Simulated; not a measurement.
**Energy landscape near a HgS structure**

These are results of an electronic-structure code, DFT PBEsol, scalar-relativistic, plane waves, PAW, not measurements.

Cutoff 420 eV; k points 12×12×12 on the computed 2-atom cell (Γ-centred); Gaussian smearing, width 0.10 eV; no spin polarisation.

Reference cell:

```yaml
crystal:
  lattice:
    - [0.00000, 2.92900, 2.92900]
    - [2.92900, 0.00000, 2.92900]
    - [2.92900, 2.92900, 0.00000]
  atoms:
    - { symbol: Hg, position: [0.00000, 0.00000, 0.00000] }
    - { symbol: S, position: [0.75000, 0.75000, 0.75000] }
```

Each variant moves atoms of this cell by the vectors given, if any (Å), and then applies a symmetric strain (tensor components, Cartesian axes). The reference cell isn't relaxed at this level. Energies are per atom at zero smearing, counted from the lowest variant. Pressure is positive in compression.

1. strain (xx yy zz yz xz xy, %) 0.14 -2.73 -2.99 0.17 0.45 0.38; moves: Hg1 (-0.096, 0.015, 0.022); S2 (0.096, -0.015, -0.022)
2. strain (xx yy zz yz xz xy, %) 0.59 0.59 0.59 0.00 0.00 0.00
3. no strain; moves: S2 (0.086, 0.025, -0.005)
4. strain (xx yy zz yz xz xy, %) 1.85 1.85 1.85 0.00 0.00 0.00
5. strain (xx yy zz yz xz xy, %) 3.06 3.06 3.06 0.00 0.00 0.00

Problem. Order the variants by energy, lowest first.

Solution. 2 (0.0 meV/atom), 3 (6.2 meV/atom), 4 (9.3 meV/atom), 5 (28.9 meV/atom), 1 (70.5 meV/atom).

Problem. Order them by pressure, highest first.

Solution. 1 (5.88 GPa), 3 (0.74 GPa), 2 (-0.50 GPa), 4 (-2.48 GPa), 5 (-4.02 GPa).

Spin–orbit coupling is left out, which can shift energies with elements as heavy as these.

This zinc-blende form isn't the usual stable structure of the compound.

Run times: 5 timed runs behind this (PBEsol single point; inputs of 2 atoms) needed 9.5 s to 2.2 min of wall time each (median 12 s), on one thread (processor not recorded). Launch command: `dft run input.yaml --threads 1 --pin off --max-ram 1331MiB --backend cpu --events-out ev --progress --plain --runs-dir out`. The program was a development build.
